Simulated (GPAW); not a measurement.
HgS: equation of state with TASK

Crystal: HgS.

```xyz
2
Lattice="0.0000 2.9259 2.9259 2.9259 0.0000 2.9259 2.9259 2.9259 0.0000" Properties=species:S:1:pos:R:3 pbc="T T T"
Hg    0.0000    0.0000    0.0000
S     1.4629    1.4629    1.4629
```

Measurements of this composition are mostly on another form, of space group No. 152.

```json
{"Program": "GPAW 26.7.0", "Task": "equation of state", "Functional": "TASK", "Potentials or basis": "GPAW PAW data sets (gpaw-data 1.2.1)", "Cutoff": "600 eV", "Basis": "pw", "k mesh": "6 × 6 × 6", "Occupations": "fermi-dirac, width 0.05 eV", "Spin": "no spin polarisation", "Maxiter": "150", "Eos scales": "[0.94, 0.96, 0.98, 1.0, 1.02, 1.04, 1.06]"}
```

The equilibrium volume is 28.96 Å³/atom (rough: see the caveat) and the bulk modulus is 40 GPa (rough).

Energy against volume, from the lowest point:
```
volume (Å³/atom)  energy (meV/atom)
          23.544             161.31
          24.045             121.20
          24.546              87.13
          25.047              58.49
          25.548              34.74
          26.049              15.41
          26.550               0.00
```

Run time: 2.4 min on 1 thread of Intel(R) Xeon(R) 6975P-C (Granite Rapids), on a shared host, peak memory 0.93 GiB.

Caveat: the minimum lies near or beyond the end of the volumes run; the PAW data sets were made with another functional, which shifts forces and pressure a little. The run has no spin-orbit coupling, so splittings on Hg are missing.
